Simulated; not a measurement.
**What U does to CoTe (P63/mmc)**

The geometry is a structure as deposited in COD (the entry's cell lengths or inner coordinates differ somewhat from later room-temperature determinations), held fixed and not relaxed.

Settings: LDA, 9×9×6 k mesh, Fermi–Dirac smearing of 0.08 eV. PAW means the program on its default frozen-core files; LAPW is all-electron LAPW. Site moments are integrated in spheres about the atoms, whose radii differ between the methods.

The reference run was typed so:

```yaml
crystal:
  lattice:
    - [3.886, 0.0, 0.0]
    - [-1.943, 3.3653747191, 0.0]
    - [0.0, 0.0, 5.36]
  atoms:
    - { symbol: Co, position: [0.0, 0.0, 0.0], spin: 2.0 }
    - { symbol: Co, position: [0.0, 0.0, 0.5], spin: 2.0 }
    - { symbol: Te, position: [0.3333333333, 0.6666666667, 0.25] }
    - { symbol: Te, position: [0.6666666667, 0.3333333333, 0.75] }
magnetization:
  spin_polarized: true
kpoints:
  mp_grid: { grid: [9, 9, 6] }
scf:
  occupations: { method: fermi_dirac, width: 0.08 }
hamiltonian:
  xc: lda
  pseudopotentials: { kind: paw }
output:
  forces: true
  stress: true
  eigenvalues: true
  hubbard: { sites: [{ species: Co, l: d }] }
  populations: true
```

Command: `dft run input.yaml --threads 2 --pin off --max-ram 6144MiB --backend cpu --events-out ev --progress --plain --runs-dir out`

The input for «U = 3 eV on Co d» by LAPW differs from it in these lines, output keys apart:

```diff
-  pseudopotentials: { kind: paw }
+  pseudopotentials: { kind: all_electron, lapw: { basis_error: 0.001 } }
+  hubbard: { sites: [{ species: Co, l: d, u_eff: 3 }] }
```

U is Dudarev's effective value on Löwdin-orthogonalised free-atom orbitals with fully localised double counting, unless a row says otherwise (a row with U and J takes Liechtenstein's form); the search for lower states is left at its default. Gaps are Kohn–Sham gaps on the k mesh over both spins.

Without U, PAW counts the shell on its file's own orbitals, so that entry can be offset from the others.

```tsv
run	largest site moment PAW (μB)	largest site moment LAPW (μB)	gap PAW (eV)	gap LAPW (eV)	Co d electrons PAW	electrons LAPW	P PAW (GPa)	P LAPW (GPa)
no U	0.00	0.00	metal	metal	8.16	8.11	-8.7	-8.7
U = 1.5 eV on Co d	0.00	–	metal	–	8.15	–	?	–
U = 3 eV on Co d	1.27	1.28	metal	metal	8.03	8.03	0.5	0.6
U = 4.5 eV on Co d	1.41	1.42	metal	metal	8.00	8.00	4.4	4.4
U = 7 eV on Co d	1.59	1.60	metal	metal	7.96	7.96	10.2	10.2
second moment reversed; no U	0.00	0.00	metal	metal	8.16	8.11	-8.7	-8.7
second moment reversed; U = 1.5 eV on Co d	–	?	–	metal	–	8.15	–	-9.3
```

Give the missing entry: row "second moment reversed; U = 1.5 eV on Co d", column "largest site moment LAPW (μB)".

0.12.

Fill in "P PAW (GPa)" for the row "U = 1.5 eV on Co d".

-9.3.

Give the eigenvalues of the occupation matrix of Co1 d for «U = 7 eV on Co d» by PAW.

Majority spin: 0.94, 0.94, 0.97, 0.98, 0.98. Minority spin: 0.13, 0.13, 0.96, 0.97, 0.97.

The PAW files were made with PBE; the program remakes their cores once for the run's functional and then keeps them frozen. Spin–orbit coupling is left out although heavy atoms are present. None of this fixes the real material's magnetic order: only patterns that fit the cell were computed, without spin fluctuations and on one mesh and smearing, with a functional that can overstate moments. Left out because they may lie on a higher state: PAW, second moment reversed; U = 1.5 eV on Co d; PAW, second moment reversed; U = 3 eV on Co d. Left out because it didn't converge or finish: LAPW, second moment reversed; U = 3 eV on Co d.

Run times: 12 timed runs behind this (inputs of 4 atoms) took 15 s to 28 min of wall time each (median 2.6 min), on 2 threads of Arm Neoverse V2. The hosts were shared, and the program was a development build.
